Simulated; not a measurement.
# MgSe: a sublattice moved along a line

The calculation used DFT PBE, scalar-relativistic, plane waves, PAW. The runs took a 420 eV cutoff, a Γ-centred 8×8×8 mesh and Gaussian smearing (0.05 eV). No spin polarisation. Energies are free energies at this smearing, counted from the undisturbed cell; pressure is positive in compression.

The starting cell (as given, not relaxed at this level; it stands at 2.0 GPa):

```
Mg Se
1.0
     0.00000    2.72550    2.72550
     2.72550    0.00000    2.72550
     2.72550    2.72550    0.00000
Mg Se
1 1
Direct
  0.00000 0.00000 0.00000
  0.50000 0.50000 0.50000
```

Every Se atom is moved by x along the Cartesian unit vector (0.000, 0.000, -1.000); the cell and all other atoms stay fixed.

| x (Å) | ΔE (meV/cell) | force along x on the moved atoms (eV/Å) | pressure (GPa) | gap on the mesh (eV) |
| --- | --- | --- | --- | --- |
| -0.3000 | 141.0 | 1.14 | 4.5 | 1.86 |
| -0.1500 | 29.7 | 0.42 | 2.6 | 1.83 |
| 0.0000 | 0.0 | 0.00 | 2.0 | 1.82 |
| 0.0375 | 1.7 | -0.09 | 2.1 | 1.83 |
| 0.0750 | 7.1 | -0.19 | 2.2 | 1.83 |
| 0.1125 | 16.2 | -0.30 | 2.4 | 1.83 |
| 0.1875 | 48.0 | -0.56 | 3.0 | 1.84 |
| 0.2250 | 72.0 | -0.72 | 3.4 | 1.85 |
| 0.2625 | 102.6 | -0.92 | 3.9 | 1.85 |

By symmetry 0.3000 repeats -0.3000, -0.2250 repeats 0.2250, 0.1500 repeats -0.1500, -0.0750 repeats 0.0750 in energy, with the opposite slope along the path.

Run times: 9 of the runs behind this (PBE single point; inputs of 2 atoms) needed 1.3 to 4.1 s of wall time each (median 3.6 s), on one thread of Arm Neoverse V1. Launch command: `dft run input.yaml --threads 1 --pin off --max-ram 2560MiB --backend cpu --events-out ev --progress --plain --runs-dir out`. The hosts were shared, so the times are rough. The program was a development build.
